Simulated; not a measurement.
# Notes on a calculation: Li3Sb

The computed numbers are results of r²SCAN, scalar-relativistic (no spin polarisation) in a plane-wave PAW code at 500 eV, Γ-centred 10×10×10 mesh, 0.05 eV Gaussian smearing. The datasets are the program's generated set soft_2.

The chain of runs began from a cell as deposited in COD, expanded in volume.

The first cell:

```
Li Sb
1.0
     0.00000    3.29040    3.29040
     3.29040    0.00000    3.29040
     3.29040    3.29040    0.00000
Li Sb
3 1
Direct
  0.50000 0.50000 0.50000
  0.25000 0.25000 0.25000
  0.75000 0.75000 0.75000
  0.00000 0.00000 0.00000
```

The steps in volume:

| run | level | k-mesh | kind | V (Å³/atom) | P (GPa) | E − E(final) (meV/atom) | gap on the mesh (eV) |
| --- | --- | --- | --- | --- | --- | --- | --- |
| 1 | PBE, 420 eV | 6×6×6 | fixed cell | 17.81 | -0.4 | – | 0.71 |
| 2 | PBE, 420 eV | 6×6×6 | fixed cell | 17.74 | -0.3 | – | 0.71 |
| 3 | PBE, 420 eV | 6×6×6 | fixed cell | 17.56 | 0.0 | – | 0.71 |
| 4 | r²SCAN | 10×10×10 | fixed cell | 17.56 | -0.1 | 0.0 | 1.11 |
| 5 | r²SCAN | 10×10×10 | fixed cell | 17.49 | 0.0 | 0.0 | 1.11 |

At this volume the pressure is 0.05 GPa.

The final structure (symmetry read at 0.01 Å). It takes space group Fm-3m (No. 225, cubic). Conventional cell: a = 6.541 Å, b = 6.541 Å, c = 6.541 Å, α = 90.00°, β = 90.00°, γ = 90.00°. Around Li (site symmetry m-3m) lie 8 Li at 2.83 Å. Li (site symmetry -43m) has 4 Li at 2.83 Å and 4 Sb at 2.83 Å as nearest neighbours. Around Sb (site symmetry m-3m) lie 8 Li at 2.83 Å. (Neighbours are counted to 15 % beyond the shortest distance.)

- At the final geometry the gap, band path included, is 1.10 eV.

**Why it comes out so.**

Within 0.6 eV of the edges the projected states are 98 % Sb 5p at the top of the valence band and 87 % Li 2s at the bottom of the conduction band. The lowest excitation takes an electron from Sb back to Li, as in polar semiconductors.

Bader charges against formal ones: Li +0.86 (+1), Sb −2.58 (−3). The cations give up 86 % of the formal charge; Bader charges stay under formal ones because the anions' density reaches into the cations' basins, though a share this high marks a strongly ionic bond.

Kohn–Sham gaps of semilocal functionals lie under measured ones, often by a third or more. Spin–orbit coupling, which matters for such heavy elements, is left out.

Wall time of the runs with 4 atoms in the input: PBE single point (3 runs), 0.41 to 0.43 s each; r2SCAN single point (3 runs), 1.8 to 12 s each. They ran on 4 threads of Arm Neoverse V2. Launch command: `dft run input.yaml --threads 4 --pin off --max-ram 7168MiB --backend cpu --events-out ev --progress --plain --runs-dir out`. Each time covers all that its run computed. The hosts were shared, so the times are rough. The program was a development build.
